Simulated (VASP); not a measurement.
The system is SrFeO3.

```
Sr Fe O
1.0
     3.82881    0.00000    0.00000
     0.00000    3.82881    0.00000
     0.00000    0.00000    3.82881
Sr Fe O
1 1 3
Direct
  0.00000 0.00000 0.00000
  0.50000 0.50000 0.50000
  0.50000 0.50000 0.00000
  0.50000 0.00000 0.50000
  0.00000 0.50000 0.50000
```

The cell is a database's computed one.

Base run:

* Program: VASP 6.6.1
* Functional: r2SCAN
* Potentials or basis: VASP PAW PBE potentials, release 64 (Sr_sv, Fe, O)
* Cutoff: 520 eV
* k mesh: 5 × 5 × 5
* Occupations: fermi-dirac, width 0.05 eV
* Spin: collinear spin, ferromagnetic start
* Starting moments: [0.0, 3.0, 0.0, 0.0, 0.0] μB

Its results: pressure 0.1 GPa; net moment 3.78 μB per cell; site moments Sr +0.01; Fe +3.27; O +0.12 μB.

The run is repeated on the same cell with these changes: functional from r2SCAN to TPSS. What comes out?

Pressure -1.5 GPa; net moment 3.10 μB per cell; site moments Sr +0.01; Fe +2.62; O +0.10 μB.

Caveats: the PAW data sets were made with another functional, which shifts forces and pressure a little; a cell with one magnetic atom can't hold antiferromagnetic order, which such compounds often take.

Wall times with 5 atoms in the input: r2SCAN band structure, 4.3 min; TPSS band structure, 7.6 min. They ran on one MPI rank of Intel Xeon Platinum 8559C (Emerald Rapids). Launch command: `mpirun -np 1 vasp_std > vasp.out`. Each time covers all that its run computed. The hosts were shared with other jobs, which can slow a run.
